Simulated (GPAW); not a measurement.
Runs of GPAW 26.7.0 on AlAs. Symmetry: F-43m, No. 216, cubic system. The conventional cell has a = 5.661 Å, b = 5.661 Å, c = 5.661 Å, α = 90.00°, β = 90.00°, γ = 90.00°. As (site symmetry -43m) is surrounded by 4 Al at 2.45 Å. Al (site symmetry -43m) has 4 As at 2.45 Å as nearest neighbours. 

```tsv
task	level	potentials or basis	spin	k mesh	cutoff (eV)	maxiter	eigensolver	band path	band points	spin axis theta (degrees)	mesh quality	gap on the mesh (eV)	pressure (GPa)	V0 of scaled cells (Å³/atom)	B0 (GPa)
equation of state	AM05	PAW data sets generated in the run's folder for this functional, pw	off	8 × 8 × 8	600	150	-	-	-	-	not flagged	-	-	23.03	71
equation of state	RPBE+D3	the program's PAW data sets (release 1.2.1) made for this functional, pw	off	8 × 8 × 8	600	150	-	-	-	-	not flagged	-	-	23.25	71
single point	B3LYP	GPAW PAW data sets (gpaw-data 1.2.1), pw	off	4 × 4 × 4	450	60	-	-	-	-	coarse	2.76	-	-	-
single point	BHandHLYP	GPAW PAW data sets (gpaw-data 1.2.1), pw	off	4 × 4 × 4	450	60	-	-	-	-	coarse	4.51	-	-	-
equation of state	BLYP+D4	PAW data sets generated in the run's folder for this functional, pw	off	8 × 8 × 8	600	150	davidson	-	-	-	not flagged	-	-	22.72	73
band structure	PBE	PAW data sets generated in the run's folder for this functional, pw	off	8 × 8 × 8	600	150	-	GXWKGLUWLK,UX	80	-	not flagged	(b)	(a)	-	-
band structure	PW91	PAW data sets generated in the run's folder for this functional, pw	SOC, no magnetisation	8 × 8 × 8	600	150	-	GXWKGLUWLK,UX	100	0	not flagged	1.35	(c)	-	-
```

Alike in all rows: cell as given; smearing fermi-dirac 0.05 eV.

Estimate the missing entries.

(a) 2.9; (b) 1.43; (c) 2.6.

Caveats: some runs use coarse meshes; exact exchange converges slowly with the k mesh, and this mesh is small (some runs); the PAW data sets were made with another functional, which shifts forces and pressure a little (some runs); spin-orbit coupling was added after a scalar SCF, so levels and gaps hold it while energy, forces, pressure and moments don't (some runs); this program's spin-orbit splittings come out too wide for heavy elements (some runs).

A k mesh can miss the band edges, and rows without SOC leave out spin-orbit coupling on As.

Wall times with 2 atoms in the input: PBE band structure, 33 s; PW91 band structure, 40 s; BLYP+D4 equation of state, 72 s; RPBE+D3 equation of state, 73 s; AM05 equation of state, 77 s; B3LYP single point, 8.3 min; BHandHLYP single point, 13 min. They ran on one thread of Arm Neoverse V1. The times give a sense of scale, and aren't a controlled comparison. The hosts were shared with other jobs.
